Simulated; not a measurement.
All numbers below come from DFT PBE, scalar-relativistic, plane waves, PAW. All cells share a 420 eV cutoff and Γ-centred k meshes spaced at most about 0.3 Å⁻¹ (about 0.25 or finer for metals, 2π included). No spin polarisation.

All energies are static (0 K, no zero-point motion).

Question: Order these relaxed structures of Si2W by energy, lowest first, with the energy over the lowest of them.
A.

```cif
data_structure
_symmetry_space_group_name_H-M 'Fm-3m'
_symmetry_Int_Tables_number 225
_cell_length_a 5.8903
_cell_length_b 5.8903
_cell_length_c 5.8903
_cell_angle_alpha 90.000
_cell_angle_beta 90.000
_cell_angle_gamma 90.000
_cell_volume 204.36
loop_
_atom_site_label
_atom_site_type_symbol
_atom_site_symmetry_multiplicity
_atom_site_Wyckoff_symbol
_atom_site_fract_x
_atom_site_fract_y
_atom_site_fract_z
_atom_site_occupancy
Si1 Si 8 c 0.25000 0.75000 0.75000 1
W1 W 4 a 0.00000 0.00000 0.00000 1
```

B.

```cif
data_structure
_symmetry_space_group_name_H-M 'I4/mmm'
_symmetry_Int_Tables_number 139
_cell_length_a 3.2291
_cell_length_b 3.2291
_cell_length_c 7.8669
_cell_angle_alpha 90.000
_cell_angle_beta 90.000
_cell_angle_gamma 90.000
_cell_volume 82.03
loop_
_atom_site_label
_atom_site_type_symbol
_atom_site_symmetry_multiplicity
_atom_site_Wyckoff_symbol
_atom_site_fract_x
_atom_site_fract_y
_atom_site_fract_z
_atom_site_occupancy
Si1 Si 4 e 0.00000 0.00000 0.33457 1
W1 W 2 a 0.00000 0.00000 0.00000 1
```

Answer: B (0 meV/atom), A (860 meV/atom). Forms: B I4/mmm; A anti-fluorite type, Fm-3m. Counting Si atoms around W (those within 1.25 times the shortest such distance or 1.15 times the sum of covalent radii): B has W 10; A has W 8. Origin: A, invented; B, reached from a cell as deposited in COD, among other starts. Shaken at random and relaxed again, B came back.

Spin–orbit coupling, which can matter for W, is left out. Cells without such a test can be saddle points. Some structure types and database cells were kept out of the candidates from the start, so a known form may be missing.
